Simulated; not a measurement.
**Zinc, dhcp under PBE: structure, energy and stiffness**

Aim: take zinc in the dhcp structure, relax it, solve it on a dense k-mesh, then scale the cell to 7 volumes from 88 to 112 % of the relaxed one and try a fit of the equation of state. Spin polarisation is left out. The k-meshes are 13×13×4 for the relaxation; 18×18×5 for the dense run; 18×18×5 for the volumes.

Method: DFT PBE, plane waves (420 eV) with PAW, scalar-relativistic.

### Step 1. The starting structure

It takes space group P6_3/mmc (No. 194, hexagonal). Conventional cell: a = 2.781 Å, b = 2.781 Å, c = 9.083 Å, α = 90.00°, β = 90.00°, γ = 120.00°. Zn (site symmetry -3m) is surrounded by 12 Zn at 2.78 Å. Zn (site symmetry -6m2) is surrounded by 12 Zn at 2.78 Å.

Structure file:

```cif
data_structure
_symmetry_space_group_name_H-M 'P6_3/mmc'
_symmetry_Int_Tables_number 194
_cell_length_a 2.7811
_cell_length_b 2.7811
_cell_length_c 9.0831
_cell_angle_alpha 90.000
_cell_angle_beta 90.000
_cell_angle_gamma 120.000
_cell_volume 60.84
loop_
_atom_site_label
_atom_site_type_symbol
_atom_site_symmetry_multiplicity
_atom_site_Wyckoff_symbol
_atom_site_fract_x
_atom_site_fract_y
_atom_site_fract_z
_atom_site_occupancy
Zn1 Zn 2 a 0.00000 0.00000 0.00000 1
Zn2 Zn 2 c 0.33333 0.66667 0.25000 1
```

### Step 2. Relaxing cell and atoms

Contents of input.yaml:

```yaml
crystal:
  lattice:
    - [2.7811174557, 0.0, 0.0]
    - [-1.3905587278, 2.4085183675, 0.0]
    - [0.0, 0.0, 9.0831296103]
  atoms:
    - { symbol: Zn, position: [0.0, 0.0, 0.0] }
    - { symbol: Zn, position: [0.0, 0.0, 0.5] }
    - { symbol: Zn, position: [0.3333333333, 0.6666666667, 0.25] }
    - { symbol: Zn, position: [0.6666666667, 0.3333333333, 0.75] }
hamiltonian:
  xc: pbe
  pseudopotentials:
    kind: paw
    paw:
      Zn: "pseudopotentials/Zn.paw"
basis:
  ecutwfc: 420
  fft_grid_basis: typed
kpoints:
  mp_grid: { grid: [13, 13, 4], shift: [0, 0, 0] }
magnetization:
  spin_polarized: false
scf:
  occupations: { method: fermi_dirac, width: 0.1 }
relax:
  max_steps: 60
  f_tol: 0.01
  cell: {}
```

Further steps of the session: Single point on a dense mesh; Equation of state: 88 %; Equation of state: 92 %; Equation of state: 96 %; Equation of state: 100 %; Equation of state: 104 %; Equation of state: 108 %; Equation of state: 112 %.

Q: Predict the outcome of this session. Wanted: space group; conventional cell; volume; shortest distance; gap on the mesh; relative to hcp; V₀, B₀, B₀′.

**Answer**, as computed:

| quantity | value |
| --- | --- |
| space group (spins left aside) | P6_3/mmc (No. 194) |
| conventional cell | a = 2.658 Å, c = 9.940 Å (c/a = 3.740) |
| volume | 15.206 Å³/atom |
| shortest distance | 2.658 Å |
| gap on the mesh | none (levels filled in part) |
| relative to hcp | +8 meV/atom |
| V₀, B₀, B₀′ | 15.194 Å³/atom, 72 GPa, 5.5 |

**Reading.** From the guessed start the volume shrank by 0.0 % in 11 steps. It lies 8 meV/atom above the element's reference form at the same level (hcp, from a run of its own). Levels at the Fermi energy are filled in part, as in a metal. B₀ comes out at 72 GPa; letting shape and positions relax at each volume could only lower it. The symmetry was held, so the structure may be unstable against distortions that break it.

**Sources of the measured values.**

Zinc: structure, compression and core levels

Zinc is a hexagonal close-packed metal whose cell is stretched along $c$, so that bonding within the basal layers is stronger than between them. The anisotropy shows in the linear thermal expansion at 6.2 GPa, $15\times10^{-6}$ K$^{-1}$ along $a$ and $65\times10^{-6}$ K$^{-1}$ along $c$, from synchrotron diffraction on foil in a diamond-anvil cell with NaCl as medium [1]; the source finds both close to ambient-pressure values [1].

Compression reduces $c/a$. At room temperature the ratio falls to $\sqrt{3}$ near 10 GPa; at 600 K this takes 10.4 GPa [1]. This is the proposed isomorphic change from hcp to hcp′, with no discernible jump in volume [1]. A third-order Birch-Murnaghan fit to room-temperature data spanning both regimes gives $V_0 = 30.6 \pm 0.1$ Å$^3$ for the two-atom cell, $B_0 = 63 \pm 2$ GPa and $B_0' = 5.6 \pm 0.4$ [1]. Thermal expansion makes this volume roughly 2% larger than that of a static lattice, and the bulk modulus correspondingly lower.

Photoemission puts the Zn $2p_{3/2}$ level of a sputtered zinc film at 1021.8 eV [2]. The L$_3$ absorption edge of a 309 nm evaporated film, read at half the slope, lies at 1021.0 eV [4]. The L$_2$ edge from the same spectrum, 1048.0 eV [4], is doubtful: it implies a $2p$ splitting of 27.0 eV, against the usual 23 eV or so.

For ten monolayers of zinc on n-type GaP(100) at 298 K, the $3d$ peak lies at $-10.6 \pm 0.1$ eV relative to the Fermi level, with its spin-orbit components unresolved [3]; this describes a supported overlayer, not bulk zinc.

Sources

[1] "High-pressure high-temperature phase diagram of zinc" (2018, arXiv:1806.09412)
[2] "Zn1−xTex Ovonic Threshold Switching Device Performance and its Correlation to Material Parameters" (2018, doi:10.1038/s41598-018-30207-0)
[3] "Ultrafast time-resolved extreme ultraviolet (XUV) photoelectron spectroscopy of hole transfer in a Zn/n-GaP Schottky junction" (2018, doi:10.1063/1.5046776)
[4] "Demonstration of Near Edge X-ray Absorption Fine Structure Spectroscopy of Transition Metals Using Xe/He Double Stream Gas Puff Target Soft X-ray Source" (2021, doi:10.3390/ma14237337)

Timing: 9 timed runs behind this (inputs of 4 atoms) took 13 s to 1.7 min of wall time each (median 14 s), on one thread (processor not recorded). Among them: PBE equation of state (7 runs), 13 to 17 s each; PBE relaxation, 1.7 min. The times give a sense of scale, and aren't a controlled comparison. The program was a development build.
